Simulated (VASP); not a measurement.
# HfSi2 (Cmcm) in VASP: settings compared

One crystal, HfSi2, is run at these levels: PBE, optB88-vdW; tasks: relaxation of cell and atoms, single point.

All numbers are computed with VASP 6.6.1; they aren't measurements. Logs are shortened: lines on timing, memory, paths and dates and some standing lists are left out, and cuts for length are marked.

## 1. The structure

Symmetry: Cmcm, No. 63, orthorhombic system. The conventional cell has a = 3.672 Å, b = 14.570 Å, c = 3.641 Å, α = 90.00°, β = 90.00°, γ = 90.00°. Hf (site symmetry m2m) has 10 Si at 2.67 to 3.02 Å as nearest neighbours. Around Si (site symmetry m2m) lie 4 Si at 2.59 Å and 4 Hf at 2.78 to 2.79 Å. Si (site symmetry m2m) has 2 Si at 2.50 Å and 4 Hf at 2.67 Å as nearest neighbours.

## 2. Relaxation of cell and atoms, PBE

Contents of INCAR:

```
PREC = Accurate ; ENCUT = 580
EDIFF = 1E-7 ; ISMEAR = -1
SIGMA = 0.05 ; LREAL = F
LASPH = T ; NELM = 60
ALGO = Fast ; ISIF = 3
LWAVE = F ; LCHARG = F
GGA = PE ; IBRION = 2
NSW = 60 ; EDIFFG = -0.02
```

Contents of KPOINTS:

```
regular mesh
0
Gamma
  8 8 7
```

Contents of POSCAR:

```
HfSi2
1.0
    1.8360000000     -7.2850000000      0.0000000000
    1.8360000000      7.2850000000      0.0000000000
    0.0000000000      0.0000000000      3.6410000000
Hf Si
2 4
Direct
    0.1060000000      0.8940000000      0.2500000000
    0.8940000000      0.1060000000      0.7500000000
    0.7500000000      0.2500000000      0.2500000000
    0.2500000000      0.7500000000      0.7500000000
    0.4410000000      0.5590000000      0.2500000000
    0.5590000000      0.4410000000      0.7500000000
```

Potentials or basis: VASP PAW PBE potentials, release 64 (Hf, Si).

Started as:

```bash
> cat potpaw_PBE.64/Hf/POTCAR potpaw_PBE.64/Si/POTCAR > POTCAR
> mpirun -np 1 vasp_std > vasp.out
```

OUTCAR:

```text
PREC = Accurate
   ENCUT = 580
   EDIFF = 1E-7
   ISMEAR = -1
   LREAL = F
   LASPH = T
   NELM = 60
   ISIF = 3
   GGA = PE
   IBRION = 2
   NSW = 60
   EDIFFG = -0.02

 ion  position               nearest neighbor table
   1  0.106  0.894  0.250-   6 2.67   6 2.67   6 2.67   6 2.67   4 2.78   4 2.78   3 2.79   3 2.79
                             5 3.02   5 3.02   2 3.59   2 3.59
   2  0.894  0.106  0.750-   5 2.67   5 2.67   5 2.67   5 2.67   3 2.78   3 2.78   4 2.79   4 2.79
                             6 3.02   6 3.02   1 3.59   1 3.59
   3  0.750  0.250  0.250-   4 2.59   4 2.59   4 2.59   4 2.59   2 2.78   2 2.78   1 2.79   1 2.79

   4  0.250  0.750  0.750-   3 2.59   3 2.59   3 2.59   3 2.59   1 2.78   1 2.78   2 2.79   2 2.79

   5  0.441  0.559  0.250-   6 2.50   6 2.50   2 2.67   2 2.67   2 2.67   2 2.67   1 3.02   1 3.02

   6  0.559  0.441  0.750-   5 2.50   5 2.50   1 2.67   1 2.67   1 2.67   1 2.67   2 3.02   2 3.02

  LATTYP: Found a base centered orthorhombic cell.
 ALAT       =     3.6720000000
 B/A-ratio  =     3.9678649237
 C/A-ratio  =     0.9915577342

  Lattice vectors:

 A1 = (   1.8360000000,  -7.2850000000,   0.0000000000)
 A2 = (   1.8360000000,   7.2850000000,   0.0000000000)
 A3 = (   0.0000000000,   0.0000000000,   3.6410000000)

Analysis of symmetry for initial positions (statically):
=====================================================================
 Subroutine PRICEL returns:
 Original cell was already a primitive cell.

 Routine SETGRP: Setting up the symmetry group for a
 base centered orthorhombic supercell.

 Subroutine GETGRP returns: Found  8 space group operations
 (whereof  4 operations were pure point group operations)
 out of a pool of  8 trial point group operations.

The static configuration has the point symmetry C_2h.
 The point group associated with its full space group is D_2h.

Analysis of symmetry for dynamics (positions and initial velocities):
=====================================================================
 Subroutine PRICEL returns:
 Original cell was already a primitive cell.

 Routine SETGRP: Setting up the symmetry group for a
 base centered orthorhombic supercell.

 Subroutine GETGRP returns: Found  8 space group operations
 (whereof  4 operations were pure point group operations)
 out of a pool of  8 trial point group operations.

The dynamic configuration has the point symmetry C_2h.
 The point group associated with its full space group is D_2h.

 Subroutine INISYM returns: Found  8 space group operations
 (whereof  4 operations are pure point group operations),
 and found     1 'primitive' translations

----------------------------------------------------------------------------------------

                                     Primitive cell

  volume of cell :      97.3986

  direct lattice vectors                    reciprocal lattice vectors
     1.836000000 -7.285000000  0.000000000     0.272331155 -0.068634180  0.000000000
     1.836000000  7.285000000  0.000000000     0.272331155  0.068634180  0.000000000
     0.000000000  0.000000000  3.641000000     0.000000000  0.000000000  0.274649821

  length of vectors
     7.512797149  7.512797149  3.641000000     0.280846770  0.280846770  0.274649821

  position of ions in fractional coordinates (direct lattice)
     0.106000000  0.894000000  0.250000000
     0.894000000  0.106000000  0.750000000
     0.750000000  0.250000000  0.250000000
     0.250000000  0.750000000  0.750000000
     0.441000000  0.559000000  0.250000000
     0.559000000  0.441000000  0.750000000

  ion indices of the primitive-cell ions
   primitive index   ion index
                 1           1
                 2           2
                 3           3
                 4           4
                 5           5
                 6           6

----------------------------------------------------------------------------------------

 KPOINTS: regular mesh

Automatic generation of k-mesh.
 Grid dimensions read from file:
 generate k-points for:    8    8    7

 Generating k-lattice:
[... 45 lines left out ...]
   IMIX   =      4    mixing-type and parameters
     AMIX     =   0.40;   BMIX     =  1.00
     AMIX_MAG =   1.60;   BMIX_MAG =  1.00
  volume/ion in A,a.u.               =      16.23       109.55
  Fermi-wavevector in a.u.,A,eV,Ry     =   1.026347  1.939515 14.332220  1.053388
  Thomas-Fermi vector in A             =   2.160235
   LORBIT       =      0    0 simple, 1 ext, 2 COOP (PROOUT), +10 PAW based schemes
   GGA     = PE    functional components
   LHFCALC =     F    Hartree Fock is set to
   AEXX    =    0.0000 exact exchange contribution
   IVDW    =     0    specifies the selected vdW correction
   LEPSILON=     F    determine dielectric tensor
   LRPA    =     F    only Hartree local field effects (RPA)
 conjugate gradient relaxation of ions
 non-spin polarized calculation
 RMM-DIIS sequential band-by-band and
  energy-cutoff  :      580.00
  volume of cell :       97.40
 maximum number of plane-waves:      3111
   NGX = 29   NGY = 29   NGZ = 15

--------------------------------------- Ionic step        1  -------------------------------------------

 number of electron      23.9999999 magnetization

 Free energy of the ion-electron system (eV)
  ---------------------------------------------------
  ext. energy  EPLUGINS =         0.00000000
  ---------------------------------------------------
  free energy    TOTEN  =       -44.96465322 eV

  energy without entropy =      -44.95097060  energy(sigma->0) =      -44.95781191

------------------------ aborting loop because EDIFF is reached ----------------------------------------

  FORCE on cell =-STRESS in cart. coord.  units (eV):
  Direction    XX          YY          ZZ          XY          YZ          ZX
  --------------------------------------------------------------------------------------
  -------------------------------------------------------------------------------------
  Total        1.4414078     -0.2631933      1.1330451      0.0000000      0.0000000      0.0000000
  in kB       23.7107093     -4.3294476     18.6382396      0.0000000      0.0000000      0.0000000
  external PRESSURE =      12.6731671 kB  Pullay stress =       0.0000000 kB
[... 305 lines left out ...]
  energy  without entropy=      -45.0086844038  energy(sigma->0) =      -45.01541096

--------------------------------------- Ionic step        9  -------------------------------------------

 number of electron      23.9999999 magnetization

 Free energy of the ion-electron system (eV)
  ---------------------------------------------------
  ext. energy  EPLUGINS =         0.00000000
  ---------------------------------------------------
  free energy    TOTEN  =       -45.02234767 eV

  energy without entropy =      -45.00887574  energy(sigma->0) =      -45.01561171

 E-fermi :   8.4643     XC(G=0): -11.2348

 val. band max:        8.4469327048   @ k =  -0.2500   0.2500   0.4286
 cond. band min:       8.4715186289   @ k =  -0.2500   0.1250   0.1429
 fundamental gap:      0.0245859241
 Fermi energy:         8.4643493505

 k-point     1 :       0.0000    0.0000    0.0000
  band No.  band energies     occupation
      1      -4.2492      2.00000
      2      -2.3209      2.00000
      3      -0.0797      2.00000
      4       4.6790      2.00000
      5       5.3130      2.00000
      6       5.3677      2.00000
[... 8 lines left out ...]
     15      10.1359      0.00000
     16      10.3400      0.00000
[... 420 lines left out ...]
  band No.  band energies     occupation
      1      -3.2790      2.00000
      2      -1.9166      2.00000
      3       1.0326      2.00000
      4       2.1877      2.00000
      5       3.6444      2.00000
      6       3.9847      2.00000
[... 8 lines left out ...]
     15      10.2121      0.00000
     16      10.5319      0.00000

 [... further k-points ...]

------------------------ aborting loop because EDIFF is reached ----------------------------------------

  FORCE on cell =-STRESS in cart. coord.  units (eV):
  Direction    XX          YY          ZZ          XY          YZ          ZX
  --------------------------------------------------------------------------------------
  -------------------------------------------------------------------------------------
  Total       -0.0340456     -0.0253003     -0.0917719      0.0000000      0.0000000      0.0000000
  in kB       -0.5545406     -0.4120962     -1.4947974      0.0000000      0.0000000      0.0000000
  external PRESSURE =      -0.8204781 kB  Pullay stress =       0.0000000 kB
[... 21 lines left out ...]
  FREE ENERGIE OF THE ION-ELECTRON SYSTEM (eV)
  ---------------------------------------------------
  free  energy   TOTEN  =       -45.0223476741 eV

  energy  without entropy=      -45.0088757410  energy(sigma->0) =      -45.01561171

 reached required accuracy - stopping structural energy minimisation
```

It took 21 min on 1 thread of Intel Xeon Platinum 8259CL at 2.50GHz (Skylake/Cascade Lake), shared host; peak memory 0.44 GiB.

Results:

```
Free energy                            : -45.0223 eV
Relaxed volume                         : 16.39 Å³/atom
Relaxed cell                           : a = 7.521 Å, b = 7.521 Å, c = 3.663 Å, α = 90.00°, β = 90.00°, γ = 151.66°
Space group after relaxing (to 0.05 Å) : Cmcm (No. 63)
Energy gained by relaxing              : 9.6 meV/atom
Ionic steps                            : 9
Pressure after relaxing                : -0.1 GPa
Largest force after relaxing           : 0.010 eV/Å
Band gap on the k mesh                 : none (metal or under the smearing width)
```

Forces on the atoms (eV/Å):
```
Hf   0.000  0.002  0.000
Hf   0.000 -0.002  0.000
Si   0.000 -0.010  0.000
Si   0.000  0.010  0.000
Si   0.000 -0.009  0.000
Si   0.000  0.009  0.000
```

The path:
```
step  energy change (eV)  largest force (eV/Å)  pressure (GPa)  volume (Å³)
   1              0.0000                0.6858            1.27        97.40
   2             -0.0386                0.3325           -1.52        99.21
   3             -0.0386                0.3192           -1.61        99.28
   4             -0.0526                0.0355            0.61        97.76
   5             -0.0535                0.0400            0.18        98.05
   6             -0.0563                0.0613            0.09        98.16
   7             -0.0567                0.0967            0.04        98.20
   8             -0.0575                0.0421           -0.02        98.29
   9             -0.0577                0.0104           -0.08        98.36
```

Final structure:
```
Hf Si
1.0
     1.84132   -7.29172    0.00000
     1.84132    7.29172    0.00000
     0.00000    0.00000    3.66311
Hf Si
2 4
Direct
  0.10544 0.89456 0.25000
  0.89456 0.10544 0.75000
  0.74968 0.25032 0.25000
  0.25032 0.74968 0.75000
  0.44589 0.55411 0.25000
  0.55411 0.44589 0.75000
```

Levels at points of the mesh, in eV from the Fermi level:
| k point | band 10 | band 11 | band 12 | band 13 | band 14 | band 15 |
| --- | --- | --- | --- | --- | --- | --- |
| (0.00, 0.00, 0.00) | -2.54 | -2.52 | -0.09 | 1.21 | 1.33 | 1.67 |
| (0.50, 0.00, 0.00) | -1.58 | -0.85 | -0.50 | -0.41 | 0.81 | 0.81 |
| (0.50, 0.50, 0.00) | -2.13 | -1.59 | 0.34 | 1.22 | 1.35 | 1.53 |

## 3. Relaxation of cell and atoms, PBE

Contents of INCAR:

```
SYSTEM = HfSi2
ALGO = Normal
EDIFF = 1E-6
EDIFFG = -0.01
ENCUT = 600
GGA = PE
IBRION = 2
ISIF = 3
ISMEAR = -1
LASPH = .TRUE.
LCHARG = .FALSE.
LREAL = .FALSE.
LWAVE = .FALSE.
NELM = 60
NSW = 60
PREC = Accurate
SIGMA = 0.05
```

Contents of KPOINTS:

```
k-points
0
G
  8 8 7
  0 0 0
```

POSCAR is that of step 2.

Potentials or basis: VASP PAW PBE potentials, release 64 (Hf_pv, Si).

Started as:

```bash
> cat potpaw_PBE.64/Hf_pv/POTCAR potpaw_PBE.64/Si/POTCAR > POTCAR
> mpirun -np 1 vasp_std > vasp.out
```

Wall time 24 min (1 thread of Intel Xeon Platinum 8259CL at 2.50GHz (Skylake/Cascade Lake), shared host); peak memory 0.45 GiB.

The run converged. Its results:

```
Free energy                            : -44.9330 eV
Relaxed volume                         : 16.39 Å³/atom
Relaxed cell                           : a = 7.527 Å, b = 7.527 Å, c = 3.661 Å, α = 90.00°, β = 90.00°, γ = 151.69°
Space group after relaxing (to 0.05 Å) : Cmcm (No. 63)
Energy gained by relaxing              : 9.3 meV/atom
Ionic steps                            : 11
Pressure after relaxing                : 0.0 GPa
Largest force after relaxing           : 0.007 eV/Å
Band gap on the k mesh                 : none (metal or under the smearing width)
```

Forces on the atoms (eV/Å):
```
Hf   0.000  0.002  0.000
Hf   0.000 -0.002  0.000
Si   0.000 -0.007  0.000
Si   0.000  0.007  0.000
Si   0.000 -0.001  0.000
Si   0.000  0.001  0.000
```

The path:
| step | energy change (eV) | largest force (eV/Å) | pressure (GPa) | volume (Å³) |
| --- | --- | --- | --- | --- |
| 1 | 0.0000 | 0.6728 | 1.24 | 97.40 |
| 2 | -0.0375 | 0.3332 | -1.36 | 99.17 |
| 3 | -0.0377 | 0.3086 | -1.54 | 99.30 |
| 4 | -0.0512 | 0.0310 | 0.54 | 97.84 |
| 5 | -0.0518 | 0.0347 | 0.16 | 98.09 |
| 6 | -0.0546 | 0.0614 | 0.11 | 98.18 |
| 7 | -0.0550 | 0.0982 | 0.10 | 98.22 |
| 8 | -0.0558 | 0.0430 | -0.08 | 98.39 |
| 9 | -0.0559 | 0.0154 | -0.17 | 98.48 |
| 10 | -0.0559 | 0.0203 | 0.21 | 98.24 |
| 11 | -0.0560 | 0.0072 | 0.02 | 98.36 |

Final structure:
```yaml
crystal:
  lattice:
    - [1.84058, -7.29871, 0.00000]
    - [1.84058, 7.29871, 0.00000]
    - [0.00000, 0.00000, 3.66078]
  atoms:
    - { symbol: Hf, position: [0.10551, 0.89449, 0.25000] }
    - { symbol: Hf, position: [0.89449, 0.10551, 0.75000] }
    - { symbol: Si, position: [0.74969, 0.25031, 0.25000] }
    - { symbol: Si, position: [0.25031, 0.74969, 0.75000] }
    - { symbol: Si, position: [0.44594, 0.55406, 0.25000] }
    - { symbol: Si, position: [0.55406, 0.44594, 0.75000] }
```

Levels at points of the mesh, in eV from the Fermi level:
```tsv
k point	band 14	band 15	band 16	band 17	band 18	band 19	band 20	band 21	band 22
(0.00, 0.00, 0.00)	-2.63	-2.54	-2.52	-2.52	-0.09	1.20	1.34	1.67	1.88
(0.50, 0.00, 0.00)	-2.70	-1.97	-1.58	-0.85	-0.50	-0.41	0.81	0.83	2.10
(0.50, 0.50, 0.00)	-2.83	-2.80	-2.12	-1.60	0.34	1.23	1.35	1.55	1.94
```

Spin-orbit coupling is left out, which matters for the levels of Hf. Zero-point motion and thermal expansion aren't in these numbers.

## 4. Single point, PBE

Contents of INCAR:

```
ALGO = Normal ; EDIFF = 1E-6
ENCUT = 520 ; GGA = PE
ISIF = 2 ; ISMEAR = 0
LASPH = True ; LCHARG = False
LREAL = False ; LWAVE = False
NBANDS = 27 ; NELM = 80
PREC = Accurate ; SIGMA = 0.013000000000000001
```

Contents of KPOINTS:

```
k-points
0
Gamma
  8 8 7
```

POSCAR is that of step 3.

Started as:

```bash
> cat potpaw_PBE.64/Hf_pv/POTCAR potpaw_PBE.64/Si/POTCAR > POTCAR
> mpirun -np 1 vasp_std > vasp.out
```

Run time: 3.1 min. Hardware: 1 thread of Intel Xeon Platinum 8488C (Sapphire Rapids), shared host; peak memory 0.39 GiB.

It converged, with:

```
Free energy            : -44.8682 eV
Pressure               : 1.2 GPa
Largest force          : 0.659 eV/Å
Band gap on the k mesh : none (metal or under the smearing width)
```

Forces in eV/Å, atoms in the order of the input:
```
Hf   0.000  0.154  0.000
Hf   0.000 -0.154  0.000
Si   0.000  0.052  0.000
Si   0.000 -0.052  0.000
Si   0.000 -0.659  0.000
Si   0.000  0.659  0.000
```

Stress tensor (GPa, compression positive):
```
 2.29  0.00  0.00
 0.00 -0.32  0.00
 0.00  0.00  1.65
```

Levels at points of the mesh, in eV from the Fermi level:
```tsv
k point	band 16	band 17	band 18	band 19	band 20	band 21
(0.00, 0.00, 0.00)	-2.25	-2.23	0.16	1.08	1.35	1.66
(0.50, 0.00, 0.00)	-1.70	-0.88	-0.50	-0.42	0.82	1.22
(0.50, 0.50, 0.00)	-1.93	-1.61	0.47	1.23	1.37	1.53
```

## 5. Relaxation of cell and atoms, optB88-vdW

Contents of INCAR:

```
SYSTEM = HfSi2
  AGGAC = 0.0
  ALGO = Normal
  EDIFF = 1E-6
  EDIFFG = -0.01
  ENCUT = 600
  GGA = BO
  IBRION = 2
  ISIF = 3
  ISMEAR = -1
  LASPH = .True.
  LCHARG = .False.
  LREAL = .False.
  LUSE_VDW = .True.
  LWAVE = .False.
  NELM = 100
  NSW = 60
  PARAM1 = 0.1833333333
  PARAM2 = 0.22
  PREC = Accurate
  SIGMA = 0.05
```

Contents of KPOINTS:

```
k-points
0
Gamma
  8 8 7
  0 0 0
```

POSCAR is that of step 4.

Started as:

```bash
> cat potpaw_PBE.64/Hf_pv/POTCAR potpaw_PBE.64/Si/POTCAR > POTCAR
> mpirun -np 1 vasp_std > vasp.out
```

Run time: 33 min. Hardware: 1 thread of Intel Xeon Platinum 8488C (Sapphire Rapids), shared host; peak memory 0.97 GiB.

The run converged. Its results:

| Property | Result |
| --- | --- |
| Free energy | -34.2143 eV |
| Relaxed volume | 16.58 Å³/atom |
| Relaxed cell | a = 7.597 Å, b = 7.597 Å, c = 3.662 Å, α = 90.00°, β = 90.00°, γ = 151.92° |
| Space group after relaxing (to 0.05 Å) | Cmcm (No. 63) |
| Energy gained by relaxing | 11.7 meV/atom |
| Ionic steps | 11 |
| Pressure after relaxing | 0.0 GPa |
| Largest force after relaxing | 0.007 eV/Å |
| Band gap on the k mesh | none (metal or under the smearing width) |

Forces on the atoms (eV/Å):
```
Hf   0.000  0.002  0.000
Hf   0.000 -0.002  0.000
Si   0.000 -0.007  0.000
Si   0.000  0.007  0.000
Si   0.000  0.000  0.000
Si   0.000  0.000  0.000
```

The path:
```csv
step,energy change (eV),largest force (eV/Å),pressure (GPa),volume (Å³)
1,0.0000,0.6828,2.63,97.40
2,-0.0349,0.3663,-2.48,101.20
3,-0.0403,0.4495,-1.19,100.15
4,-0.0622,0.1723,-0.32,99.55
5,-0.0650,0.0185,0.13,99.26
6,-0.0687,0.0645,0.07,99.37
7,-0.0692,0.0915,0.04,99.42
8,-0.0699,0.0276,-0.03,99.51
9,-0.0699,0.0120,-0.06,99.54
10,-0.0699,0.0054,0.08,99.45
11,-0.0700,0.0066,0.03,99.49
```

Final structure:
```xyz
6
Lattice="1.8428 -7.3703 0.0000 1.8428 7.3703 0.0000 0.0000 0.0000 3.6625" Properties=species:S:1:pos:R:3 pbc="T T T"
Hf    1.8428    5.8020    0.9156
Hf    1.8428   -5.8020    2.7469
Si    1.8428   -3.6794    0.9156
Si    1.8428    3.6794    2.7469
Si    1.8428    0.7902    0.9156
Si    1.8428   -0.7902    2.7469
```

Levels at points of the mesh, in eV from the Fermi level:
```csv
k point,band 16,band 17,band 18,band 19,band 20,band 21
"(0.00, 0.00, 0.00)",-2.48,-2.41,-0.09,1.35,1.37,1.57
"(0.50, 0.00, 0.00)",-1.52,-0.83,-0.49,-0.39,0.74,0.92
"(0.50, 0.50, 0.00)",-2.07,-1.59,0.32,1.26,1.32,1.61
```

Caveat: the PAW data sets were made with another functional, which shifts forces and pressure a little.

## 6. For comparison

An earlier run on the cell as given: functional PBE; potentials or basis VASP PAW PBE potentials, release 64 (Hf_pv, Si); cutoff 520 eV; k mesh 8 × 8 × 7; occupations fermi-dirac, width 0.05 eV; no spin polarisation.

- Pressure: 1.2 GPa
- Largest force: 0.672 eV/Å
- Band gap on the k mesh: none (metal or under the smearing width)

## 7. Summary

| task | level | potentials or basis | cell | cutoff (eV) | smearing | gap on the mesh (eV) | pressure (GPa) | relaxed volume (Å³/atom) | largest force (eV/Å) |
| --- | --- | --- | --- | --- | --- | --- | --- | --- | --- |
| relaxation of cell and atoms | PBE | VASP PAW PBE potentials, release 64 (Hf, Si) | relaxed | 580 | fermi-dirac 0.05 eV | none | -0.1 | 16.39 | 0.01 |
| relaxation of cell and atoms | PBE | VASP PAW PBE potentials, release 64 (Hf_pv, Si) | relaxed | 600 | fermi-dirac 0.05 eV | none | 0.0 | 16.39 | 0.01 |
| single point | PBE | VASP PAW PBE potentials, release 64 (Hf_pv, Si) | as given | 520 | gaussian 0.013 eV | none | 1.2 | - | 0.66 |
| relaxation of cell and atoms | optB88-vdW | VASP PAW PBE potentials, release 64 (Hf_pv, Si) | relaxed | 600 | fermi-dirac 0.05 eV | none | 0.0 | 16.58 | 0.01 |
| single point | PBE | VASP PAW PBE potentials, release 64 (Hf_pv, Si) | as given | 520 | fermi-dirac 0.05 eV | none | 1.2 | - | 0.67 |

Alike in all rows: no spin polarisation; k mesh 8 × 8 × 7.

Caveats: the PAW data sets were made with another functional, which shifts forces and pressure a little (some runs).

Absolute energies hang on the potentials; compare differences alone.
